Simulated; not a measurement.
## ZrHg: moving Hg off its site

ZrHg, P4/mmm, a = 3.147 Å, c = 4.170 Å (as given, not relaxed at this level: -0.7 GPa). The structure is a COD entry; whether it is the stable form wasn't checked. The program: PBEsol, PAW, 420 eV, Γ-centred 16×16×12 mesh on 2 atoms, Gaussian smearing 0.15 eV; no spin polarisation.

```xyz
2
Lattice="3.1470 0.0000 0.0000 0.0000 3.1470 0.0000 0.0000 0.0000 4.1700" Properties=species:S:1:pos:R:3 pbc="T T T"
Zr    1.5735    1.5735    2.0850
Hg    0.0000    0.0000    0.0000
```

Atom 2 (Hg) moves by x along the unit vector (0.707, 0.707, 0.000), with its periodic images; all else is held. y is the free energy of the cell over the start, F the force along the path summed over the moved atoms. Symmetry makes y even in x.

| x (Å) | y (meV) | F (eV/Å) |
| --- | --- | --- |
| -0.1000 | 15.10 | 0.30 |
| -0.0500 | ? | ? |
| 0.0000 | 0.00 | 0.00 |
| 0.0125 | 0.23 | -0.04 |
| 0.0250 | 0.94 | -0.08 |
| 0.0375 | 2.11 | -0.11 |
| 0.0625 | 5.88 | -0.19 |
| 0.0750 | 8.48 | -0.23 |
| 0.0875 | 11.55 | -0.27 |

Problem. Fit y = c2 x² + c4 x⁴ to the energies of the other rows, give the force constant, and predict energy and force of the missing row.

Solution. Least squares on the rows shown. y = 1502.9 x² + 727.43 x⁴. The force constant is 2 c2 = 3.01 eV/Å² (for all images moving together, not for a lone atom). The force −dy/dx at the missing row is 0.15 eV/Å (computed 0.15). At x = -0.0500 the fit asked for gives 3.76 meV. The run gave 3.76 meV, the same to the digits shown.

Spin–orbit coupling is left out, which can shift energies with elements as heavy as these.

Run times: 9 of the runs behind this (PBEsol single point; inputs of 2 atoms) took 11 to 50 s of wall time each (median 34 s), on one thread of Arm Neoverse V1. Launch command: `dft run input.yaml --threads 1 --pin off --max-ram 2560MiB --backend cpu --events-out ev --progress --plain --runs-dir out`. The hosts were shared, so the times are rough. The program was a development build.
